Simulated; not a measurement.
NMR crystallography of Ta2O5: given against relaxed positions

Start: an entry of the Crystallography Open Database (COD), atoms as given.

Space group Pccm (No. 49); a = 3.6770, b = 6.2170, c = 7.7940 Å.

```csv
site,Wyckoff,site symmetry,x,y,z
Ta1,2b,..2/m,0.5000,0.5000,0.5000
Ta3,2a,..2/m,0.0000,0.0000,0.5000
O5,4q,..m,0.9980,0.6810,0.5000
O9,2h,222,0.5000,0.5000,0.7500
O11,2d,..2/m,0.5000,0.0000,0.5000
O13,2e,222,0.0000,0.0000,0.7500
```

One atom of each set is listed.

Level of theory: DFT, PBE, plane waves and PAW, scalar-relativistic, 420 eV cutoff, Γ-centred 7×4×3 k-points, Fermi–Dirac smearing 0.02 eV.

The largest force at the start is 0.86 eV/Å. Relaxing the ions at fixed cell moves them by 0.019 Å at most (atom 6, O) and 0.010 Å rms.

| site | moved (Å) | first shell before | first shell after | V_zz before (10²¹ V/m²) | η before |
| --- | --- | --- | --- | --- | --- |
| Ta1 | 0.000 | 6 O at 1.95–2.16 Å | 6 O at 1.95–2.15 Å | 71.3 | 0.80 |
| Ta3 | 0.000 | 6 O at 1.84–1.98 Å | 6 O at 1.84–2.00 Å | -44.7 | 0.96 |
| O5 | 0.019 | 3 Ta at 1.98–2.16 Å | 3 Ta at 2.00–2.15 Å | 6.33 | 0.54 |
| O9 | 0.000 | 2 Ta at 1.95 Å, angle 180° | 2 Ta at 1.95 Å, angle 180° | -2.55 | 0.77 |
| O11 | 0.000 | 2 Ta at 1.84 Å, angle 180° | 2 Ta at 1.84 Å, angle 180° | 6.93 | 0.06 |
| O13 | 0.000 | 2 Ta at 1.95 Å, angle 180° | 2 Ta at 1.95 Å, angle 180° | -2.27 | 0.16 |

Problem. How do the gradients change?

Solution. 

| site | V_zz after | η after | change of V_zz |
| --- | --- | --- | --- |
| Ta1 | 72.4 | 0.74 | +1.10 |
| Ta3 | 47.9 | 0.96 | – |
| O5 | 6.30 | 0.53 | -0.03 |
| O9 | -2.66 | 0.76 | -0.11 |
| O11 | 6.99 | 0.05 | +0.06 |
| O13 | -2.36 | 0.22 | -0.09 |

The largest change of V_zz along a kept axis is on Ta1, from 71.3 to 72.4. The whole tensor moves most on Ta3, by 4.16 along its most changed direction. In per cent, |V_zz| changes by +2 on Ta, 0 to +4 on O (all sites that start above 0.5, bar those whose gradient vanishes or changes sign or whose main axis turns by over 40°). On Ta3 the largest principal value lies along another axis in the second run, so the two V_zz can't be compared directly.

This high-symmetry form of Ta2O5 is unstable when cold, to bending of the straight metal–oxygen–metal chains of this idealised model. The symmetry of the cell holds that distortion back, wholly or in part, and it would change the field gradients, the more the larger the distortion. Without spin–orbit coupling the gradients at and beside Ta can be off by some per cent, at some sites by more. With these PAW files V_zz is typically within 2 to 3 % of all-electron values, but misses above 10 % occur on Ta.
Before: At this cell the PBE pressure is 9 GPa (principal stresses up to 17 GPa in size), so it isn't the equilibrium cell of PBE. The entry's cell may itself be off. With a gap of 0.3 eV on this mesh, the gradients can still move by some per cent as the k-mesh gets denser.
After: At this cell the PBE pressure is 8 GPa (principal stresses up to 16 GPa in size), so it isn't the equilibrium cell of PBE. The entry's cell may itself be off. With a gap of 0.4 eV on this mesh, the gradients can still move by some per cent as the k-mesh gets denser.

Run times: of two timed runs behind this (inputs of 14 atoms), the shorter took 8.5 s of wall time and the longer 17 s, on 4 threads of Arm Neoverse V1. Launch command: `dft run input.yaml --threads 4 --pin off --max-ram 8192MiB --backend cpu --events-out ev --progress --plain --runs-dir out`. The hosts were shared, and the program was a development build.
